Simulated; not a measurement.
**Na3P: a trial structure relaxed**

The task: take a trial cell of Na3P to zero force and stress.

Program: an electronic-structure code. Level of theory: DFT PBE, scalar-relativistic, plane waves, PAW. These are calculated values, not measurements.

## 1. The structure to begin with

It takes space group Fm-3m (No. 225, cubic). The conventional cell has a = 6.611 Å, b = 6.611 Å, c = 6.611 Å, α = 90.00°, β = 90.00°, γ = 90.00°. Around Na (site symmetry -43m) lie 4 Na at 2.86 Å and 4 P at 2.86 Å. Around Na (site symmetry m-3m) lie 8 Na at 2.86 Å. Around P (site symmetry m-3m) lie 8 Na at 2.86 Å.

Structure file:

```
CELL_PARAMETERS angstrom
0.00000 3.30537 3.30537
3.30537 0.00000 3.30537
3.30537 3.30537 0.00000
ATOMIC_POSITIONS crystal
Na 0.25000 0.25000 0.25000
Na 0.75000 0.75000 0.75000
Na 0.50000 0.50000 0.50000
P 0.00000 0.00000 0.00000
```

Recipe of the guess: species swapped into a database cell of Mn3Re (Fm-3m, No. 225), with Na on the Mn sites and P on the Re sites. Its size is a rough estimate.

## 2. The guess as it stands, on a coarse mesh

Contents of input.yaml:

```yaml
crystal:
  lattice:
    - [0.0, 3.30537057, 3.30537057]
    - [3.30537057, 0.0, 3.30537057]
    - [3.30537057, 3.30537057, 0.0]
  atoms:
    - { symbol: Na, position: [0.25, 0.25, 0.25] }
    - { symbol: Na, position: [0.75, 0.75, 0.75] }
    - { symbol: Na, position: [0.5, 0.5, 0.5] }
    - { symbol: P, position: [0.0, 0.0, 0.0] }
basis:
  ecutwfc: 420
kpoints:
  mp_grid: { grid: [4, 4, 4] }
hamiltonian:
  xc: pbe
scf:
  occupations: { method: gaussian, width: 0.1 }
  lower_state_search: "off"
output:
  forces: true
  stress: true
  eigenvalues: true
```

Started as:

```
$ dft run input.yaml --threads 1 --pin off --max-ram 2048MiB --backend cpu --events-out ev --progress --plain --runs-dir out
```

Log, cut to the lines that bear on the results:

```text
Warning: RAYON_NUM_THREADS=1 ignored (pool sized by the plan → 1); use --threads N
[...]
Pseudopotentials: kind: paw
Pseudopotential: Na, paw, valence charge 9, recommended cutoff 420 eV (normal), Na.paw
Pseudopotential: P, paw, valence charge 5, recommended cutoff 420 eV (normal), P.paw
Functional definition: PBE
[...]
Crystal: 4 atoms, lattice volume = 72.225 Å³
Basis set: ecut = 420 eV, 1411 PW (Γ), exchange–correlation on 64×64×64 points (8 copies of the dense FFT grid, shifted against one another)
Bands: 20, of which v1, the nominal top of the filled ones, is band 16 counted from 1 (15 counted from 0)
Symmetry: 48 space group operations
Space group: Fm-3m (ITA 225), of the structure as read, at distance tolerance 4.2e-5 Å
k-points: 8 of 64
[...]
SCF iter   1: F=—  HF=-5215.870295 eV  |F-HF|=—  |Δ(HF+E_count)|=         —  Δρ=1.69e-3  dr2=5.54e-3  ethr=1.77e-3  ⟨swp⟩=5.6  Hψ=732  notcnv=0
[...]
SCF iter   6: F=-5215.867397 eV  HF=-5215.867398 eV  |F-HF|=5.82e-8  |Δ(HF+E_count)|=   2.93e-7  Δρ=1.14e-5  dr2=3.95e-8  ethr=3.13e-10  ⟨swp⟩=5.9  Hψ=819  notcnv=0
[...]
SCF converged after 6 iterations
Free energy (F): -5215.867397 eV
[...]
E sigma→0 (E₀):  -5215.867397 eV
Fermi energy:    5.927319 eV
[...]
--- Forces (eV/Å), atoms counted from 1 ---
  atom   1  Na     0.00000000    -0.00000000     0.00000000
  atom   2  Na     0.00000000     0.00000000    -0.00000000
  atom   3  Na     0.00000000    -0.00000000     0.00000000
  atom   4  P     -0.00000000     0.00000000    -0.00000000
[...]
--- Stress (GPa, compression-positive) ---
        6.442340       0.000000       0.000000
        0.000000       6.442340      -0.000000
       -0.000000      -0.000000       6.442340
  P = ⅓ Tr σ = 6.4423 GPa (64.423 kbar)
--- Band table (eV; the first three rows and the last of 8) ---
  k-point 0: bands = ["-47.4052", "-46.2140", "-46.2038", "-19.3354", "-19.3354", "-19.3354", "-18.1741", "-18.1741", "-18.1741", "-18.1150", "-18.1150", "-18.1150", "-3.5661", "5.2577", "5.2577", "5.2577", "6.5887", "10.4184", "10.4184", "10.4184"]
[...]
```

It took 0.77 s on 1 thread of Intel Xeon Platinum 8488C (Sapphire Rapids), shared host; peak memory 0.42 GiB.

Read-out: pressure 6.4 GPa, largest force 0.00 eV/Å, gap on this mesh 1.33 eV. A guess like this is first relaxed loosely on the coarse mesh.

## 3. Coarse relaxation

input.yaml, as its differences from that of step 2:

```diff
@@ -23 +23,6 @@
   eigenvalues: true
+relax:
+  adjacent_minimum: "off"
+  f_tol: 0.04
+  max_steps: 70
+  cell: { stress_tol: 0.4 }
```

Started as:

```
$ dft run input.yaml --threads 1 --pin off --max-ram 2048MiB --backend cpu --events-out ev --progress --plain --runs-dir out
```

Log:

```text
Warning: RAYON_NUM_THREADS=1 ignored (pool sized by the plan → 1); use --threads N
Engine: dft, x86_64-unknown-linux-gnu
[... 4 set-up lines as earlier in the session ...]
  parameter kappa = 0.804
  parameter beta = 0.06672455060314922
  exchange = pbe_x(kappa = kappa, mu = beta*pi^2/3)
  correlation = pbe_c(beta = beta)
Crystal: 4 atoms, lattice volume = 72.225 Å³
Basis set: ecut = 420 eV, 1411 PW (Γ), exchange–correlation on 64×64×64 points (8 copies of the dense FFT grid, shifted against one another)
Bands: 20, of which v1, the nominal top of the filled ones, is band 16 counted from 1 (15 counted from 0)
[... 2 set-up lines as earlier in the session ...]
k-points: 8 of 64
Non-local potential: Na, projectors of the file, l = 0: 3, l = 1: 2, l = 2: 1
Non-local potential: P, projectors of the file, l = 0: 2, l = 1: 2, l = 2: 2
PAW form: soft (Blöchl's): semilocal exchange-correlation on the pseudo side does not see the compensation charge
PAW one-centre angular grid: Na, 110 points (default); XC on 64 Gauss nodes
PAW one-centre angular grid: P, 110 points (default); XC on 64 Gauss nodes
Initial density: superposition of atomic densities (neutral atoms: chi_scale 0, normalization atom), corrected by the library's trained network
Initial wavefunctions: pseudopotential atomic-orbital guess
Functional: x = pbe(κ = 0.804, μ = 0.2195149727645171), c = pbe(β = 0.06672455060314922)
SCF iter   1: F=—  HF=-5215.870295 eV  |F-HF|=—  |Δ(HF+E_count)|=         —  Δρ=1.69e-3  dr2=5.54e-3  ethr=1.77e-3  ⟨swp⟩=5.6  Hψ=732  notcnv=0
preconditioner: auto → none  [insulator: Δε(μ)=1.366 eV  Ē_g=7.631 eV  σ=0.100 eV  W_gap=1.00  n_scr=14 (ndim 8)  ℏωp=12.4 eV  f_vac=0.000  D(μ)=0.00/eV (n_scr^D=0)  ε∞_Penn≈3.6]
SCF iter   2: F=—  HF=-5215.867638 eV  |F-HF|=—  |Δ(HF+E_count)|=   2.66e-3  Δρ=8.77e-4  dr2=8.56e-4  ethr=1.73e-5  ⟨swp⟩=2.1  Hψ=258  notcnv=0
SCF iter   3: F=—  HF=-5215.867457 eV  |F-HF|=—  |Δ(HF+E_count)|=   1.81e-4  Δρ=3.04e-4  dr2=6.42e-5  ethr=2.67e-6  ⟨swp⟩=2.0  Hψ=191  notcnv=0
SCF iter   4: F=—  HF=-5215.867397 eV  |F-HF|=—  |Δ(HF+E_count)|=   5.93e-5  Δρ=4.94e-5  dr2=6.84e-7  ethr=2.00e-7  ⟨swp⟩=2.6  Hψ=256  notcnv=0
SCF iter   5: F=—  HF=-5215.867398 eV  |F-HF|=—  |Δ(HF+E_count)|=   6.36e-7  Δρ=3.65e-5  dr2=3.91e-7  ethr=2.14e-9  ⟨swp⟩=2.0  Hψ=280  notcnv=0
SCF iter   6: F=-5215.867397 eV  HF=-5215.867398 eV  |F-HF|=5.83e-8  |Δ(HF+E_count)|=   2.93e-7  Δρ=1.14e-5  dr2=3.97e-8  ethr=3.13e-10  ⟨swp⟩=6.1  Hψ=832  notcnv=0
SCF 1 converged in 6 iterations: F = -5215.867397 eV  dr2 = 3.97e-8
relax step   1: F+E_penalty+E_count = -5215.86739748 eV  Δ(F+E_penalty+E_count) = +0.000e0 eV  max|allowed force component| = 5.782e-18 eV/Å  Δτ_max = 0.0000 Å  P = +6.442 GPa  Ω = 72.225 Å³  (6 SCF iters, dr2 threshold 1.00e-7 eV, accepted)
Crystal: 4 atoms, lattice volume = 83.569 Å³
Basis set: ecut = 420 eV, 1639 PW (Γ), exchange–correlation on 64×64×64 points (8 copies of the dense FFT grid, shifted against one another)
Initial density: handed on by an earlier stage of this run
Initial wavefunctions: those handed on with the density
iter 1 solved again at ethr=1.07e-4 eV; its pass at ethr=3.10e-3 eV (dr2=3.42e-2 eV) is discarded
SCF iter   1: F=—  HF=-5216.098391 eV  |F-HF|=—  |Δ(HF+E_count)|=         —  Δρ=3.70e-3  dr2=3.41e-2  ethr=1.07e-4  ⟨swp⟩=1.8  Hψ=911  notcnv=0
preconditioner: auto → none  [insulator: Δε(μ)=0.563 eV  Ē_g=6.929 eV  σ=0.100 eV  W_gap=1.00  n_scr=14 (ndim 8)  ℏωp=11.5 eV  f_vac=0.000  D(μ)=0.00/eV (n_scr^D=0)  ε∞_Penn≈3.7]
SCF iter   2: F=—  HF=-5216.091275 eV  |F-HF|=—  |Δ(HF+E_count)|=   7.12e-3  Δρ=2.08e-3  dr2=5.01e-3  ethr=1.07e-4  ⟨swp⟩=2.0  Hψ=219  notcnv=0
SCF iter   3: F=—  HF=-5216.090280 eV  |F-HF|=—  |Δ(HF+E_count)|=   9.95e-4  Δρ=7.81e-4  dr2=5.23e-4  ethr=1.57e-5  ⟨swp⟩=2.0  Hψ=191  notcnv=0
SCF iter   4: F=—  HF=-5216.090441 eV  |F-HF|=—  |Δ(HF+E_count)|=   1.61e-4  Δρ=1.16e-4  dr2=8.52e-6  ethr=1.63e-6  ⟨swp⟩=2.0  Hψ=184  notcnv=0
SCF iter   5: F=—  HF=-5216.090447 eV  |F-HF|=—  |Δ(HF+E_count)|=   5.40e-6  Δρ=1.46e-5  dr2=9.21e-8  ethr=1.25e-9  ⟨swp⟩=6.4  Hψ=905  notcnv=0
SCF iter   6: F=-5216.090447 eV  HF=-5216.090447 eV  |F-HF|=9.82e-11  |Δ(HF+E_count)|=   2.00e-7  Δρ=1.99e-6  dr2=3.36e-9  ethr=2.88e-10  ⟨swp⟩=2.2  Hψ=530  notcnv=0
SCF 2 converged in 6 iterations: F = -5216.090447 eV  dr2 = 3.36e-9
relax step   2: F+E_penalty+E_count = -5216.09044690 eV  Δ(F+E_penalty+E_count) = -2.230e-1 eV  max|allowed force component| = 1.850e-17 eV/Å  Δτ_max = 0.0000 Å  P = +0.547 GPa  Ω = 83.569 Å³  energy of the carried Pulay correction = -5.808e-4 eV  (6 SCF iters, dr2 threshold 4.00e-7 eV, accepted)
Crystal: 4 atoms, lattice volume = 84.804 Å³
iter 1 solved again at ethr=7.06e-7 eV; its pass at ethr=3.10e-3 eV (dr2=2.26e-4 eV) is discarded
SCF iter   1: F=—  HF=-5216.092956 eV  |F-HF|=—  |Δ(HF+E_count)|=         —  Δρ=2.97e-4  dr2=2.14e-4  ethr=7.06e-7  ⟨swp⟩=2.4  Hψ=916  notcnv=0
preconditioner: auto → none  [insulator: Δε(μ)=0.569 eV  Ē_g=6.929 eV  σ=0.100 eV  W_gap=1.00  n_scr=14 (ndim 8)  ℏωp=11.4 eV  f_vac=0.000  D(μ)=0.00/eV (n_scr^D=0)  ε∞_Penn≈3.7]
SCF iter   2: F=—  HF=-5216.092912 eV  |F-HF|=—  |Δ(HF+E_count)|=   4.42e-5  Δρ=1.70e-4  dr2=3.23e-5  ethr=6.67e-7  ⟨swp⟩=2.0  Hψ=192  notcnv=0
SCF iter   3: F=—  HF=-5216.092907 eV  |F-HF|=—  |Δ(HF+E_count)|=   5.02e-6  Δρ=6.70e-5  dr2=4.04e-6  ethr=1.01e-7  ⟨swp⟩=2.0  Hψ=191  notcnv=0
SCF iter   4: F=-5216.092908 eV  HF=-5216.092908 eV  |F-HF|=3.14e-8  |Δ(HF+E_count)|=   1.58e-6  Δρ=1.35e-5  dr2=1.13e-7  ethr=1.25e-9  ⟨swp⟩=4.4  Hψ=711  notcnv=0
SCF 3 converged in 4 iterations: F = -5216.092908 eV  dr2 = 1.13e-7
relax step   3: F+E_penalty+E_count = -5216.09290822 eV  Δ(F+E_penalty+E_count) = -2.461e-3 eV  max|allowed force component| = 2.429e-17 eV/Å  Δτ_max = 0.0000 Å  P = +0.112 GPa  Ω = 84.804 Å³  energy of the carried Pulay correction = -6.390e-4 eV  (4 SCF iters, dr2 threshold 4.00e-7 eV, accepted)
Basis set: ecut = 420 eV, 1639 PW (Γ), exchange–correlation on 72×72×72 points (8 copies of the dense FFT grid, shifted against one another)
Initial wavefunctions: pseudopotential atomic-orbital guess (no wavefunctions were taken with the density)
iter 1 solved again at ethr=5.50e-7 eV; its pass at ethr=3.10e-3 eV (dr2=1.76e-4 eV) is discarded
SCF iter   1: F=—  HF=-5216.089176 eV  |F-HF|=—  |Δ(HF+E_count)|=         —  Δρ=7.12e-4  dr2=1.09e-5  ethr=5.50e-7  ⟨swp⟩=3.0  Hψ=1087  notcnv=0
preconditioner: auto → none  [insulator: Δε(μ)=0.575 eV  Ē_g=6.934 eV  σ=0.100 eV  W_gap=1.00  n_scr=14 (ndim 8)  ℏωp=11.4 eV  f_vac=0.000  D(μ)=0.00/eV (n_scr^D=0)  ε∞_Penn≈3.7]
SCF iter   2: F=—  HF=-5216.093547 eV  |F-HF|=—  |Δ(HF+E_count)|=   4.37e-3  Δρ=3.55e-4  dr2=2.91e-6  ethr=3.41e-8  ⟨swp⟩=2.0  Hψ=288  notcnv=0
SCF iter   3: F=—  HF=-5216.094885 eV  |F-HF|=—  |Δ(HF+E_count)|=   1.34e-3  Δρ=6.75e-5  dr2=1.70e-6  ethr=9.10e-9  ⟨swp⟩=2.2  Hψ=291  notcnv=0
SCF iter   4: F=—  HF=-5216.094920 eV  |F-HF|=—  |Δ(HF+E_count)|=   3.48e-5  Δρ=2.48e-5  dr2=4.29e-8  ethr=5.32e-9  ⟨swp⟩=2.0  Hψ=192  notcnv=0
SCF iter   5: F=—  HF=-5216.094926 eV  |F-HF|=—  |Δ(HF+E_count)|=   6.36e-6  Δρ=3.18e-6  dr2=1.25e-8  ethr=1.34e-10  ⟨swp⟩=2.9  Hψ=307  notcnv=0
SCF iter   6: F=-5216.094926 eV  HF=-5216.094926 eV  |F-HF|=1.23e-9  |Δ(HF+E_count)|=   1.58e-8  Δρ=9.56e-7  dr2=2.08e-9  ethr=8.00e-12  ⟨swp⟩=4.6  Hψ=694  notcnv=0
SCF 4 converged in 6 iterations: F = -5216.094926 eV  dr2 = 2.08e-9
relax step   4: F+E_penalty+E_count = -5216.09492634 eV  Δ(F+E_penalty+E_count) = -2.018e-3 eV  max|allowed force component| = 1.388e-17 eV/Å  Δτ_max = 0.0000 Å  P = +0.175 GPa  Ω = 84.804 Å³  stress off target by 1.75e-1 GPa  SCF on the basis re-selected at this cell (its energy is not comparable with the rows above)  (6 SCF iters)
basis re-selected at this cell: Δ(F+E_penalty+E_count) = -2.018e-3 eV, ΔP = +0.063 GPa vs the last step (what re-selecting the basis moved, of the pressure what is left beyond the Pulay correction that the steps carried, after the strain that the cell walked since its last selection, with what the two solves' SCF thresholds leave and, on support functions, any second-order correction that the steps lacked; it is no measure of the basis error at this ecutwfc). The dense FFT grid was sized anew with the basis: this SCF ran on 36×36×36 points, the steps before it on 32×32×32, so part of this shift can come from that change (see relax.cell in the input reference). This SCF's stress stands 1.75e-1 GPa from its target on what of the cell is left free (relax.cell.stress_tol is 4.00e-1 GPa) and its largest allowed force component is 1.39e-17 eV/Å (relax.f_tol is 4.00e-2 eV/Å): within both
SCF converged after 6 iterations
Free energy (F): -5216.094926 eV
Harris-Foulkes:  -5216.094926 eV  (|F-HF|=1.23e-9)
Internal energy: -5216.094926 eV  (E = F + TS)
E sigma→0 (E₀):  -5216.094926 eV
Entropy (-TS):   -0.000001 eV (-0.000 meV/atom)
Fermi energy:    4.322997 eV
--- Per-component energies (eV) ---
  E_band       = -636.812321
  E_kinetic    = 431.511699
  E_local      = -3931.129056  (includes V_loc(G=0)·N_el)
  E_nonlocal   = 379.298953
  E_hartree    = 1410.814196
  E_xc         = -178.817478
  E_vxc        = -211.583049  (∫ρ·V_xc dr)
  E_paw        = -1358.518300  (= ΣΔE_a)
  E_vpaw       = -126.538568  (= ΣTr[D̂ρ^β])
  E_aug_tail   = -0.000086  (compensation charges beyond the density's cutoff)
  E_ewald      = -1969.254852
  E_smearing   = -0.000001  (= −TS)
  E_closure    = 0.000000  (closes the sum)
  Σ components = -5216.094926   (vs F -5216.094926, Δ=0.00e0)
--- Forces (eV/Å), atoms counted from 1 ---
  atom   1  Na     0.00000000     0.00000000     0.00000000
  atom   2  Na    -0.00000000     0.00000000     0.00000000
  atom   3  Na     0.00000000    -0.00000000     0.00000000
  atom   4  P     -0.00000000     0.00000000    -0.00000000
  max |Σ_I F_I| component: 1.50e-17 eV/Å
--- Stress (GPa, compression-positive) ---
        0.174969      -0.000000      -0.000000
       -0.000000       0.174969      -0.000000
       -0.000000      -0.000000       0.174969
  P = ⅓ Tr σ = 0.1750 GPa (1.750 kbar)
--- Band table (eV; the first three rows and the last of 8) ---
  k-point 0: bands = ["-48.7360", "-47.6154", "-47.6104", "-20.6589", "-20.6589", "-20.6589", "-19.5578", "-19.5578", "-19.5578", "-19.5238", "-19.5238", "-19.5238", "-4.4693", "4.0269", "4.0269", "4.0269", "4.6010", "8.8369", "8.8369", "8.8369"]
  k-point 1: bands = ["-48.7359", "-47.6147", "-47.6111", "-20.6597", "-20.6596", "-20.6596", "-19.5527", "-19.5527", "-19.5523", "-19.5317", "-19.5286", "-19.5286", "-4.2743", "2.3715", "3.9027", "3.9027", "6.0814", "8.6965", "8.6965", "8.6993"]
  k-point 2: bands = ["-48.7358", "-47.6129", "-47.6129", "-20.6605", "-20.6603", "-20.6603", "-19.5438", "-19.5427", "-19.5425", "-19.5425", "-19.5385", "-19.5385", "-4.0541", "1.5389", "3.7952", "3.7952", "6.3611", "8.1738", "8.1738", "8.8709"]
  k-point 7: bands = ["-48.7358", "-47.6129", "-47.6129", "-20.6621", "-20.6602", "-20.6602", "-19.5662", "-19.5622", "-19.5402", "-19.5402", "-19.5203", "-19.5202", "-3.9332", "2.4578", "2.4578", "2.8800", "6.7407", "8.3281", "8.9718", "8.9718"]
--- Relaxed structure (3 steps of the walk, 3 accepted, 1 SCFs on fresh bases) ---
  F+E_penalty+E_count = -5216.09492634 eV   max|allowed force component| = 1.388e-17 eV/Å   (the final SCF, on the basis selected at the relaxed cell)
  cell:  # Å, volume = 84.8037 Å³
    - [-1.2228892878949417e-33, 3.487077436032587, 3.487077436032587]
    - [3.487077436032587, -5.60490923618515e-34, 3.487077436032587]
    - [3.487077436032587, 3.487077436032587, 1.3247967285528534e-33]
  atoms:
    - { symbol: Na, position: [0.25, 0.25, 0.25] }
    - { symbol: Na, position: [0.7499999999999999, 0.7499999999999999, 0.7499999999999999] }
    - { symbol: Na, position: [0.5, 0.5, 0.5] }
    - { symbol: P, position: [-2.389654938812302e-33, 1.5496814598041144e-33, 2.1140641279468146e-33] }
```

Run time: 4 s. Hardware: 1 thread of Intel Xeon Platinum 8488C (Sapphire Rapids), shared host; peak memory 0.46 GiB.

Step by step:

```
step  energy from step 1 (eV/cell)  largest force component (eV/Å)  pressure (GPa)  volume (Å³)
   1                        0.0000                          0.0000            6.44        72.23
   2                       -0.2230                          0.0000            0.55        83.57
   3                       -0.2255                          0.0000            0.11        84.80
   4                       -0.2275                          0.0000            0.17        84.80
```

Step 1 is the start. Step 4 repeats the geometry before it on a plane-wave basis chosen anew for that cell, so its energy need not be comparable with the rows above.

Lengths and angles in the start's conventional setting:

|  | before | after | change |
| --- | --- | --- | --- |
| a (Å) | 6.611 | 6.974 | +5.5 % |
| b (Å) | 6.611 | 6.974 | +5.5 % |
| c (Å) | 6.611 | 6.974 | +5.5 % |
| volume (Å³/atom) | 18.06 | 21.20 | +17.4 % |
| shortest distance (Å) | 2.863 | 3.020 | +5.5 % |
| space group (0.01 Å) | Fm-3m | Fm-3m | same |

The run keeps the 48 symmetry operations of the start, so it could not have lowered the symmetry.

[end of part 1 of 2]
